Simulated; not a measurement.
Here is a calculation.

File input.yaml:

```yaml
crystal:
  lattice:
    - [2.7099397941, 0.0, 0.0]
    - [0.0, 2.7099397941, 0.0]
    - [0.0, 0.0, 3.57832]
  atoms:
    - { symbol: Pt, position: [0.0, 0.0, 0.0] }
    - { symbol: Ni, position: [0.5, 0.5, 0.5], spin: 1.0 }
hamiltonian:
  xc: pbesol
  pseudopotentials: { kind: paw }
  dispersion: d4
magnetization:
  spin_polarized: true
kpoints:
  mp_grid: { grid: [10, 10, 8] }
scf:
  occupations: { method: fermi_dirac, width: 0.05 }
output:
  forces: true
  stress: true
  eigenvalues: true
  write_density: true
  write_potential: true
  elf: true
  volumetric_format: npy
relax:
  f_tol: 0.01
  max_steps: 40
  cell: { stress_tol: 0.05 }
```

Potentials or basis: built-in PAW.

Run with:

```bash
$ dft run input.yaml --threads 2 --pin off --max-ram 5632MiB --backend cpu --events-out ev --progress --plain --runs-dir out
```

**Question.** What does it give for the relaxed cell?

**Answer.** a = 2.677 Å, b = 2.677 Å, c = 3.530 Å, α = 90.00°, β = 90.00°, γ = 90.00°.

**Question.** Predict the band gap on the k mesh.

**Answer.** None (metal or under the smearing width).

Step by step:
| step | energy change (eV) | largest force (eV/Å) | volume (Å³) |
| --- | --- | --- | --- |
| 1 | 0.0000 | 0.0000 | 26.28 |
| 2 | -0.0253 | 0.0000 | 25.00 |
| 3 | -0.0287 | 0.0000 | 25.33 |
| 4 | -0.0288 | 0.0000 | 25.31 |
| 5 | -0.0288 | 0.0000 | 25.30 |
| 6 | -0.0284 | 0.0000 | 25.30 |

Caveat: the plane-wave basis is chosen anew once the cell has moved, so the energies of steps on either side of that aren't comparable; pairwise dispersion overbinds metals, which lowers pressure and volume; the PAW data sets come from PBE, with cores solved anew for the run's functional, which leaves a small shift of forces and pressure. The run has no spin-orbit coupling, so splittings on Pt are missing.

Cost: the PBEsol+D4 cell relaxation behind this (2 atoms in its input) took 76 s of wall time on 2 threads of Intel Xeon at 2.5 GHz (Skylake/Cascade Lake), with a peak memory of 0.45 GiB. The host was shared, and the program was a development build.
